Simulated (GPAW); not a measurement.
BP:

```xyz
2
Lattice="2.7732 0.0000 0.0000 1.5234 3.4166 0.0000 1.6535 0.8629 2.3607" Properties=species:S:1:pos:R:3 pbc="T T T"
B     4.4143    0.8684    2.3555
P     4.4750    3.2042    1.7757
```

The cell isn't the ideal one: cell sheared at random, sigma 0.1, atoms nudged by 0.01 Å.

| Quantity | Value |
| --- | --- |
| Program | GPAW 26.7.0 |
| Task | relaxation of the atoms |
| Functional | r2SCAN |
| Dispersion | D4 |
| Potentials or basis | GPAW PAW data sets (gpaw-data 1.2.1) |
| Cutoff | 800 eV |
| Basis | pw |
| k mesh | 7 × 5 × 7 |
| Occupations | fermi-dirac, width 0.05 eV |
| Spin | no spin polarisation |

At the start: volume 11.18 Å³/atom.

Where does the relaxation end?

Over 3 steps the energy falls by 23.3 meV/atom; space group P1 (No. 1, to 0.05 Å).

The path:
| step | energy change (eV) | largest force (eV/Å) |
| --- | --- | --- |
| 1 | 0.0000 | 1.2637 |
| 2 | -0.0455 | 0.1383 |
| 3 | -0.0467 | 0.0311 |

Final structure:
```
CELL_PARAMETERS angstrom
2.77320 0.00000 0.00000
1.52345 3.41665 0.00000
1.65349 0.86293 2.36069
ATOMIC_POSITIONS crystal
B 0.98429 0.00928 0.99226
P 0.76571 0.74072 0.75773
```

Caveat: the k mesh is coarse (spacing up to 0.39 Å⁻¹), so the values aren't converged; the real-space grid changes only in steps as the cell moves; the PAW data sets were made with another functional, which shifts forces and pressure a little; pairwise dispersion overbinds metals, which lowers pressure and volume.

Timing: a run of the r2SCAN+D4 relaxation behind this (2 atoms in its input) took 5.1 min (wall time) on one thread of Intel Xeon Platinum 8375C (Ice Lake). The host was shared, so the time is rough.
